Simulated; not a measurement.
Write the native input for the program that does the following.

* Task: single point
* Functional: PBE
* Potentials or basis: built-in PAW
* Cutoff: 420 eV (not typed: the program's choice for these potentials)
* k mesh: 11 × 11 × 11
* Occupations: gaussian, width 0.025 eV
* Spin: no spin polarisation

Crystal: CuPt.

```xyz
2
Lattice="1.3623 0.7865 4.2445 -1.3623 0.7865 4.2445 0.0000 -1.5730 4.2445" Properties=species:S:1:pos:R:3 pbc="T T T"
Pt    0.0000    0.0000    6.3667
Cu    0.0000    0.0000    0.0000
```

The cell comes from a database or a generator and needn't be the stable form of this composition.

One way to write it, as run:

input.yaml

```yaml
crystal:
  lattice:
    - [1.3622969706, 0.7865225227, 4.24445499]
    - [-1.3622969706, 0.7865225227, 4.24445499]
    - [0.0, -1.5730450454, 4.24445499]
  atoms:
    - { symbol: Pt, position: [0.5, 0.5, 0.5] }
    - { symbol: Cu, position: [0.0, 0.0, 0.0] }
hamiltonian:
  xc: pbe
  pseudopotentials: { kind: paw }
kpoints:
  mp_grid: { grid: [11, 11, 11] }
scf:
  occupations: { method: gaussian, width: 0.025 }
output:
  forces: true
  stress: true
  eigenvalues: true
```

Potentials or basis: built-in PAW.

The run is started by

```console
$ dft run input.yaml --threads 2 --pin off --max-ram 5632MiB --backend cpu --events-out ev --progress --plain --runs-dir out
```

It gave:

* Pressure: 5.6 GPa
* Band gap on the k mesh: none (metal or under the smearing width)

It took 9.5 s on 2 threads of Intel(R) Xeon(R) Processor @ 2.50GHz (Skylake/Cascade Lake) (shared host), peak memory 0.4 GiB.
